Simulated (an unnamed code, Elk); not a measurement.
# YHg: Kohn–Sham core eigenvalues

```yaml
crystal:
  lattice:
    - [3.70624, 0.00000, 0.00000]
    - [0.00000, 3.70624, 0.00000]
    - [0.00000, 0.00000, 3.70624]
  atoms:
    - { symbol: Y, position: [0.50000, 0.50000, 0.50000] }
    - { symbol: Hg, position: [0.00000, 0.00000, 0.00000] }
```

Atoms are numbered in the order listed.

Structure from Materials Project entry mp-2399 (possibly hypothetical), not relaxed further.

Spin polarisation is left out, and whether a magnetic state lies lower isn't shown here.

Theory: DFT, PBE, all-electron APW+lo, Dirac cores, scalar-relativistic bands in Elk 11.2.3 with local patches.

Settings: a Γ-centred 8×8×8 k mesh, Fermi–Dirac smearing of 0.0272 eV, R·Kmax = 8 on the mean sphere radius, lmax = 10, no spin polarisation; the unnamed code's LAPW agrees with Elk's plain run of this crystal in finding no gap (where the two part, Elk's levels and gaps are left out).

Levels are Kohn–Sham eigenvalues in eV below the Fermi level. Cores are solved by the Dirac equation on point nuclei, without Breit or QED terms; the bands are scalar-relativistic. These are initial-state values: measured binding energies are usually larger (except deep s levels of the heaviest atoms), while splittings and shifts carry over better.

Y1 (sphere radius 2.60 bohr, 36.72 e inside): 1s 16855.7, 2s 2305.4, 2p1/2 2104.0, 2p3/2 2027.2, 3s 364.02, 3p1/2 289.94, 3p3/2 277.94, 3d3/2 147.63, 3d5/2 145.49

Q: List the core levels of Hg2.

A: 1s 83047.3, 2s 14704.8, 2p1/2 14105.7, 2p3/2 12157.5, 3s 3487.5, 3p1/2 3218.3, 3p3/2 2786.8, 3d3/2 2342.3, 3d5/2 2249.8, 4s 765.14, 4p1/2 649.80, 4p3/2 545.59, 4d3/2 357.41, 4d5/2 337.98, 4f5/2 95.82, 4f7/2 91.63, 5s 115.49.

Q: What are the spin–orbit splittings of the core shells of Y1?

A: 2p 76.8 eV, 3p 12.0 eV, 3d 2.1 eV.

Shifts from these values (positive: deeper below the Fermi level) under changes of the run:

| change | Y1 1s (eV) | Y1 3d5/2 (eV) | Hg2 1s (eV) | Hg2 5s (eV) |
| --- | --- | --- | --- | --- |
| volume scaled by 0.98 | -0.09 | -0.08 | +0.04 | +0.04 |
| functional LDA | -25.38 | +0.09 | -66.29 | +0.11 |
| volume scaled by 1.04 | +0.16 | +0.16 | -0.07 | -0.08 |

Wall times with 2 atoms in the input: unnamed code, 15 s, on one thread of Intel Xeon 6975P-C (Granite Rapids) or Intel Xeon Platinum 8375C (Ice Lake), where recorded. Time covers all that its run computed. Some hosts were shared with other jobs. The unnamed code was a development build.
